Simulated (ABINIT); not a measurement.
Te2Pd (Merenskyite):

```
CELL_PARAMETERS angstrom
4.03650 0.00000 0.00000
-2.01825 3.49571 0.00000
0.00000 0.00000 5.12620
ATOMIC_POSITIONS crystal
Te 0.66667 0.33333 0.75000
Te 0.33333 0.66667 0.25000
Pd 0.00000 0.00000 0.00000
```

Base run:

| Quantity | Value |
| --- | --- |
| Program | ABINIT 10.8.3 (patched build) |
| Functional | WC |
| Potentials or basis | JTH PAW PBE v2.0 |
| Cutoff | 626 eV |
| k mesh | 8 × 8 × 5 |
| Occupations | fermi-dirac, width 0.05 eV |
| Spin | no spin polarisation |

Its results: band gap on the k mesh none (metal or under the smearing width); pressure 4.0 GPa; largest force 0.923 eV/Å.

Task: The run is repeated on the same cell with these changes: functional from WC to revPBE. What comes out?

Result: Band gap on the k mesh none (metal or under the smearing width); pressure 9.2 GPa; largest force 1.136 eV/Å.

revPBE binds less tightly than WC, so the same cell stands under more pressure.

Caveats: the PAW data sets were made with another functional, which shifts forces and pressure a little; spin-orbit coupling is left out, which moves the levels of the heavy elements; the cell's inner coordinates are idealised or old, which leaves forces on the atoms.

Wall time of the runs with 3 atoms in the input: revPBE band structure, 3.3 min; WC band structure, 3.6 min. They ran on one thread of Intel Xeon 6975P-C (Granite Rapids). Launch command: `abinit run.abi > log 2>&1`. This isn't a like-for-like benchmark. The hosts were shared with other jobs, which can slow a run.
